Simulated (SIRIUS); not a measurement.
Input of a SIRIUS 7.10.0 run:

Contents of sirius.json:

```json
{
  "control": {
    "processing_unit": "cpu",
    "verbosity": 2,
    "num_bands_to_print": 21,
    "print_forces": true,
    "print_stress": true
  },
  "parameters": {
    "electronic_structure_method": "pseudopotential",
    "xc_functionals": ["XC_GGA_X_PBE", "XC_GGA_C_PBE"],
    "gk_cutoff": 8.2,
    "pw_cutoff": 16.4,
    "ngridk": [8, 8, 8],
    "shiftk": [0, 0, 0],
    "smearing": "fermi_dirac",
    "smearing_width": 0.0018374661,
    "num_bands": 21,
    "num_mag_dims": 0,
    "num_dft_iter": 100,
    "energy_tol": 1e-08,
    "density_tol": 1e-06
  },
  "iterative_solver": {
    "type": "davidson",
    "min_tolerance": 1e-10
  },
  "mixer": {
    "type": "anderson",
    "beta": 0.7,
    "max_history": 8
  },
  "settings": {
    "tol_ne": 1e-10
  },
  "unit_cell": {
    "lattice_vectors": [
      [0.0, 5.529055181736, 5.529055181736],
      [5.529055181736, 0.0, 5.529055181736],
      [5.529055181736, 5.529055181736, 0.0]
    ],
    "atom_coordinate_units": "lattice",
    "atom_types": ["Hg", "S"],
    "atom_files": {
      "S": "S.json",
      "Hg": "Hg.json"
    },
    "atoms": {
      "Hg": [
        [0.0, 0.0, 0.0]
      ],
      "S": [
        [0.75, 0.75, 0.75]
      ]
    }
  }
}
```

Potentials or basis: PseudoDojo 0.4.1 PBE standard (scalar relativistic).

Launch:

```console
$ upf_to_json S.upf
$ upf_to_json Hg.upf
$ OMP_NUM_THREADS=1 sirius.scf --input=sirius.json --output=out.json --task=0
```

Q: Estimate the pressure.

A: 4.2 GPa.

Q: Predict the band gap on the k mesh.

A: 0.00 eV.

Caveat: spin-orbit coupling is left out, which moves the levels of the heavy elements. PBE gaps usually lie below the measured ones, often by a third to a half.

Run time: the PBE single point behind this (2 atoms in its input) took 72 s on one thread of Arm Neoverse V1. The host was shared with other jobs, which can slow a run.
